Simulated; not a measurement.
Crystal: SrCo2P2.

```xyz
5
Lattice="-1.8970 1.8970 5.8050 1.8970 -1.8970 5.8050 1.8970 1.8970 -5.8050" Properties=species:S:1:pos:R:3 pbc="T T T"
Sr    0.0000    0.0000    0.0000
Co    1.8970    0.0000    2.9025
Co    0.0000    1.8970    2.9025
P     0.0000    0.0000    7.5175
P     0.0000    0.0000    4.0925
```

```yaml
Program: an electronic-structure code
Task: relaxation of cell and atoms
Functional: revPBE
Dispersion: D4
Potentials_or_basis: built-in PAW
Cutoff: "420 eV (not typed: the program's choice for these potentials)"
k_mesh: 10 × 10 × 10
Occupations: fermi-dirac, width 0.05 eV
Spin: collinear spin, ferromagnetic start
Starting_moments: "[0.0, 2.0, 2.0, 0.0, 0.0] μB"
```

At the start: volume 16.71 Å³/atom.

Task: How do energy, volume and symmetry change on relaxing?

Result: It ends after 7 steps and the volume is 15.96 Å³/atom (-4.5 %); space group I4/mmm (No. 139, to 0.05 Å); moment 0.61 μB per cell.

Step by step:
```
step  energy change (eV)  largest force (eV/Å)  volume (Å³)
   1              0.0000                0.6034        83.56
   2             -0.0600                0.4315        80.19
   3             -0.0757                0.0829        79.80
   4             -0.0761                0.0080        79.80
   5             -0.0762                0.0001        79.80
   6             -0.0762                0.0007        79.79
   7             -0.0752                0.0009        79.79
```

Final structure:
```
Sr Co P
1.0
    -1.86327    1.86327    5.74577
     1.86327   -1.86327    5.74577
     1.86327    1.86327   -5.74577
Sr Co P
1 2 2
Direct
  0.00000 0.00000 0.00000
  0.25000 0.75000 0.50000
  0.75000 0.25000 0.50000
  0.64829 0.64829 0.00000
  0.35171 0.35171 0.00000
```

Caveat: the plane-wave basis is chosen anew once the cell has moved, so the energies of steps on either side of that aren't comparable; pairwise dispersion overbinds metals, which lowers pressure and volume; the PAW data sets come from PBE, with cores solved anew for the run's functional, which leaves a small shift of forces and pressure.

Time and hardware: the revPBE+D4 cell relaxation behind this (5 atoms in its input) took 2.3 min (wall time) on 2 threads of Intel Xeon Platinum 8259CL (Skylake/Cascade Lake), with a peak memory of 0.78 GiB. Launch command: `dft run input.yaml --threads 2 --pin off --max-ram 5632MiB --backend cpu --events-out ev --progress --plain --runs-dir out`. The host was shared, so the time is rough. The program was a development build.
